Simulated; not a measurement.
Theory: DFT PBE, scalar-relativistic, plane waves, PAW, and for the lanthanide a 4f-in-core norm-conserving potential. Cutoff 660 eV, Γ-centred meshes of about 0.25 Å⁻¹ or finer for metals and 0.3 Å⁻¹ for insulators (2π included), Gaussian smearing. No spin polarisation.

A is a structure of NdSb on record, a cell as deposited in COD. B is the lowest cell that a search over 21 trial structures found without seeing A, relaxed at this level.

A.

```cif
data_structure
_symmetry_space_group_name_H-M 'Fm-3m'
_symmetry_Int_Tables_number 225
_cell_length_a 6.3300
_cell_length_b 6.3300
_cell_length_c 6.3300
_cell_angle_alpha 90.000
_cell_angle_beta 90.000
_cell_angle_gamma 90.000
_cell_volume 253.64
loop_
_atom_site_label
_atom_site_type_symbol
_atom_site_symmetry_multiplicity
_atom_site_Wyckoff_symbol
_atom_site_fract_x
_atom_site_fract_y
_atom_site_fract_z
_atom_site_occupancy
Nd1 Nd 4 a 0.00000 0.00000 0.00000 1
Sb1 Sb 4 b 0.50000 0.00000 0.00000 1
```

B.

```cif
data_structure
_symmetry_space_group_name_H-M 'Fm-3m'
_symmetry_Int_Tables_number 225
_cell_length_a 6.3853
_cell_length_b 6.3853
_cell_length_c 6.3853
_cell_angle_alpha 90.000
_cell_angle_beta 90.000
_cell_angle_gamma 90.000
_cell_volume 260.35
loop_
_atom_site_label
_atom_site_type_symbol
_atom_site_symmetry_multiplicity
_atom_site_Wyckoff_symbol
_atom_site_fract_x
_atom_site_fract_y
_atom_site_fract_z
_atom_site_occupancy
Nd1 Nd 4 a 0.00000 0.00000 0.00000 1
Sb1 Sb 4 b 0.50000 0.00000 0.00000 1
```

**Question.** Relax A in the same way. Is it the structure of B, and which is lower?

**Answer.** A relaxes into the same structure; its volume changes by 2.7 % to 32.57 Å³/atom. The two are level, and the search found it.

Spin–orbit coupling, which can matter for Sb, is left out. Some structure types and database cells were kept out of the candidates from the start, so a known form may be missing.

The lanthanide is trivalent by construction, without f bands, f moments or other valences.

Time and hardware: of two of the runs behind this (PBE cell relaxation; inputs of 2 atoms), the shorter took 25 s of wall time and the longer 26 s, on one thread of Intel Xeon Platinum 8375C (Ice Lake). Launch command: `dft run input.yaml --threads 1 --pin off --max-ram 2816MiB --backend cpu --events-out ev --progress --plain --runs-dir out`. The hosts were shared, and the program was a development build.
